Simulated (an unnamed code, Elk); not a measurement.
## MgRh: computed DOS

```yaml
crystal:
  lattice:
    - [3.09920, 0.00000, 0.00000]
    - [0.00000, 3.09920, 0.00000]
    - [0.00000, 0.00000, 3.09920]
  atoms:
    - { symbol: Mg, position: [0.00000, 0.00000, 0.00000] }
    - { symbol: Rh, position: [0.50000, 0.50000, 0.50000] }
```

The cell is COD entry 1539836, as deposited and not checked against the literature; nothing was relaxed.

Spin polarisation is left out, and whether a magnetic state lies lower isn't shown here.

All numbers below come from DFT, PBE, all-electron APW+lo, Dirac cores, scalar-relativistic bands (Elk 11.2.3 with local patches).

Numerical set-up: a Γ-centred 11×11×11 k mesh, Fermi–Dirac smearing of 0.0272 eV, R·Kmax = 8 on the mean sphere radius, lmax = 10, no spin polarisation; local orbitals for empty d or f shells were added to the species files; the unnamed code's LAPW agrees with Elk's plain run of this crystal in finding no gap (where the two part, Elk's levels and gaps are left out).

States per eV and cell, averaged over 0.4 eV, from -7.1 to 5.9 eV, with energies (bin centres) from the Fermi level; empty bins are left out. The partial columns, the largest 5 alone, are parts inside the muffin-tin spheres by angular momentum, or the part between the spheres (interstitial), summed over atoms of an element.

```
E (eV)  total  Rh d  interstitial  Rh p  Rh s  Mg p
  -7.0   0.02  0.00          0.01  0.00  0.01  0.00
  -6.6   0.09  0.00          0.05  0.00  0.03  0.00
  -6.2   0.15  0.00          0.08  0.00  0.04  0.00
  -5.8   0.20  0.00          0.11  0.01  0.05  0.00
  -5.4   0.26  0.01          0.13  0.01  0.06  0.01
  -5.0   0.32  0.02          0.16  0.01  0.07  0.01
  -4.7   0.40  0.04          0.20  0.02  0.08  0.01
  -4.3   0.56  0.09          0.27  0.03  0.10  0.02
  -3.9   1.13  0.37          0.45  0.04  0.11  0.03
  -3.5   1.55  0.71          0.53  0.05  0.06  0.04
  -3.1   0.87  0.48          0.26  0.02  0.02  0.03
  -2.7   2.74  1.69          0.73  0.07  0.09  0.08
  -2.3   3.87  2.59          0.92  0.09  0.08  0.11
  -2.0   2.16  1.55          0.46  0.05  0.02  0.06
  -1.6   2.20  1.70          0.37  0.04  0.01  0.05
  -1.2   3.31  2.70          0.46  0.04  0.02  0.06
  -0.8   4.01  3.29          0.51  0.06  0.05  0.05
  -0.4   3.39  2.75          0.43  0.08  0.04  0.04
   0.0   1.72  1.25          0.29  0.08  0.03  0.04
   0.4   0.83  0.48          0.20  0.07  0.02  0.03
   0.7   0.49  0.24          0.14  0.05  0.02  0.02
   1.1   0.28  0.10          0.10  0.04  0.02  0.02
   1.5   0.34  0.14          0.11  0.04  0.02  0.02
   1.9   0.79  0.40          0.20  0.07  0.06  0.05
   2.3   0.84  0.40          0.23  0.08  0.06  0.05
   2.7   0.70  0.28          0.22  0.08  0.04  0.05
   3.1   0.62  0.22          0.21  0.08  0.03  0.05
   3.4   0.54  0.17          0.20  0.08  0.02  0.04
   3.8   0.48  0.14          0.18  0.08  0.02  0.04
   4.2   0.41  0.11          0.16  0.07  0.01  0.04
   4.6   0.34  0.09          0.13  0.05  0.02  0.03
   5.0   0.39  0.09          0.15  0.05  0.05  0.03
   5.4   0.42  0.09          0.16  0.06  0.06  0.02
   5.8   0.52  0.11          0.20  0.07  0.07  0.02
```

(1) Which of the resolved shells contributes most within 0.3 eV of the Fermi level?

(2) Where is the centre of the filled Rh d states between -15 eV and the top of the filled states?

## Answers

(1) Rh d, with 70 % of all states there; Rh p follows with 5 %.

(2) -1.57 eV from the Fermi level.

Wall-clock times with 2 atoms in the input: unnamed code, 25 s on one thread (processor not recorded). Some hosts were shared with other jobs. The unnamed code was a development build.
